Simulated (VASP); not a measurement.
Write the native input for VASP 6.6.1 that does the following.

- Task: relaxation of cell and atoms
- Functional: optB86b-vdW
- Potentials or basis: VASP PAW PBE potentials, release 64 (Ta_pv, Se)
- Cutoff: 600 eV
- k mesh: 12 × 12 × 6
- Occupations: methfessel-paxton, width 0.1 eV
- Spin: no spin polarisation
- Further INCAR settings: ALGO = Normal; EDIFF = 1e-07; IBRION = 2; EDIFFG = -0.005; NSW = 90; ISIF = 3

The structure of TaSe2 lies in POSCAR:

```
TaSe2                                   
1.0
    3.4672391292      0.0000000000     -0.0000000000
   -1.7336195646      3.0027171668      0.0000000000
    0.0000000000     -0.0000000000      6.2917399708
  Ta              Se            
     1     2
Direct
     0.0000000000000000    0.0000000000000000    0.0000000000000000
     0.6666666699999979    0.3333333300000021    0.7350328069111608
     0.3333333300000021    0.6666666699999979    0.2649671930888392
```

The cell is a database's computed one.

The input as run:

INCAR

```
PREC = Accurate
ENCUT = 600
EDIFF = 1E-7
ISMEAR = 1
SIGMA = 0.1
LREAL = F
LASPH = T
NELM = 80
ALGO = Normal
ISIF = 3
LWAVE = F
LCHARG = F
GGA = MK
LUSE_VDW = T
AGGAC = 0.0
PARAM1 = 0.1234
PARAM2 = 1.0
IBRION = 2
NSW = 90
EDIFFG = -0.005
```

KPOINTS

```
Automatic mesh
0
Gamma
  12 12 6
```

Potentials or basis: VASP PAW PBE potentials, release 64 (Ta_pv, Se).

Launch:

```console
$ cat potpaw_PBE.64/Ta_pv/POTCAR potpaw_PBE.64/Se/POTCAR > POTCAR
$ mpirun -np 1 vasp_std > vasp.out
```

Results of the run:

The relaxed volume is 21.84 Å³/atom and the relaxed cell is a = 3.468 Å, b = 3.468 Å, c = 6.293 Å, α = 90.00°, β = 90.00°, γ = 120.00°. The space group after relaxing (to 0.05 Å) is P-3m1 (No. 164). The energy gained by relaxing is 0.0 meV/atom, the ionic steps are 3 and the pressure after relaxing is 0.0 GPa. The band gap on the k mesh is none (metal or under the smearing width).

Caveat: the PAW data sets were made with another functional, which shifts forces and pressure a little.

Run time: 3 min on 1 thread of Intel(R) Xeon(R) Platinum 8488C (Sapphire Rapids) (shared host), peak memory 0.52 GiB.
